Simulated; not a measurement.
The system is LaSi3Ir.

```
Ir La Si
1.0
    -2.13900    2.13900    4.91500
     2.13900   -2.13900    4.91500
     2.13900    2.13900   -4.91500
Ir La Si
1 1 3
Direct
  0.65530 0.65530 0.00000
  0.00000 0.00000 0.00000
  0.41120 0.41120 0.00000
  0.26150 0.76150 0.50000
  0.76150 0.26150 0.50000
```

Base run:

```yaml
Program: an electronic-structure code
Functional: LDA
Potentials_or_basis: built-in PAW
Cutoff: "420 eV (not typed: the program's choice for these potentials)"
k_mesh: 9 × 9 × 9
Occupations: fermi-dirac, width 0.05 eV
Spin: no spin polarisation
```

Its results: band gap on the k mesh none (metal or under the smearing width); pressure -4.0 GPa; largest force 0.298 eV/Å.

Q: After a change of settings the same cell gave: band gap on the k mesh none (metal or under the smearing width); pressure 2.4 GPa; largest force 0.388 eV/Å. Which change was it?
A. functional from LDA to PBE
B. functional from LDA to PBEsol
C. k mesh from 9 × 9 × 9 to 7 × 7 × 7; spin from no spin polarisation to spin-orbit coupling, no magnetisation; potential files from those of the base run to others of the same set

A: A.

PBE binds less tightly than LDA, so the same cell stands under more pressure.

Caveats: spin-orbit coupling is left out, which moves the levels of the heavy elements; the PAW data sets come from PBE, with cores solved anew for the run's functional, which leaves a small shift of forces and pressure (some runs).

Wall-clock times with 5 atoms in the input: PBE single point, 4.7 s; PBEsol band structure, 10 s; PBE band structure, 11 s; LDA band structure, 11 s; LDA band structure with spin-orbit coupling, 59 s. They ran on 2 threads of Intel Xeon 6975P-C (Granite Rapids). This isn't a like-for-like benchmark. The hosts were shared with other jobs. The program was a development build.
